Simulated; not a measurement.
Runs of the program on MgSe. It takes space group P6_3mc (No. 186, hexagonal). Conventional cell: a = 4.221 Å, b = 4.221 Å, c = 6.817 Å, α = 90.00°, β = 90.00°, γ = 120.00°. Se (site symmetry 3m) has 4 Mg at 2.57 to 2.58 Å as nearest neighbours. Mg (site symmetry 3m) is surrounded by 4 Se at 2.57 to 2.58 Å. The cell comes from a database or a generator and needn't be the stable form of this composition.

```csv
task,level,k mesh,cutoff (eV),smearing,level,run kind,points for each segment of the path,gap on the mesh (eV),pressure (GPa),V0 of scaled cells (Å³/atom),B0 (GPa),largest force (eV/Å)
band structure,r2SCAN,12 × 12 × 4,500,fixed,r2scan,scf,-,3.36,0.0,-,-,0.01
equation of state,LDA,7 × 7 × 4,420,fermi-dirac 0.05 eV,-,-,-,-,-,25.30,51,-
band structure,LDA,12 × 12 × 4,420,fixed,lda,scf,-,(a),-1.8,-,-,0.01
equation of state,PBEsol,7 × 7 × 4,420,fermi-dirac 0.05 eV,-,-,-,-,-,(b),48,-
band structure,r2SCAN,7 × 7 × 4,500,fermi-dirac 0.05 eV,-,-,14,3.36,0.0,-,-,0.01
```

Alike in all rows: potentials or basis built-in PAW; no spin polarisation; cell as given.

Task: Fill in the values left out.

Result: (a) 2.39; (b) 26.16.

Caveats: the PAW data sets come from PBE, with cores solved anew for the run's functional, which leaves a small shift of forces and pressure; the cell was scaled at fixed shape and fractional positions, which overstates the stiffness of a crystal with free parameters, most of all of layers and chains (some runs).

A k mesh can miss the band edges, and the runs leave out spin-orbit coupling on Se.

Not every run made on this cell is shown here.

Wall time of the runs with 4 atoms in the input: LDA band structure, 6.3 s on 2 threads; PBEsol equation of state, 30 s on one thread; LDA equation of state, 32 s on one thread; r2SCAN band structure (2 runs), 15 to 51 s each on 1 to 2 threads. They ran on AMD EPYC 7R13 (Zen 3) or Intel Xeon at 2.3 GHz. This isn't a like-for-like benchmark. The hosts were shared, so the times are rough. The program was a development build.
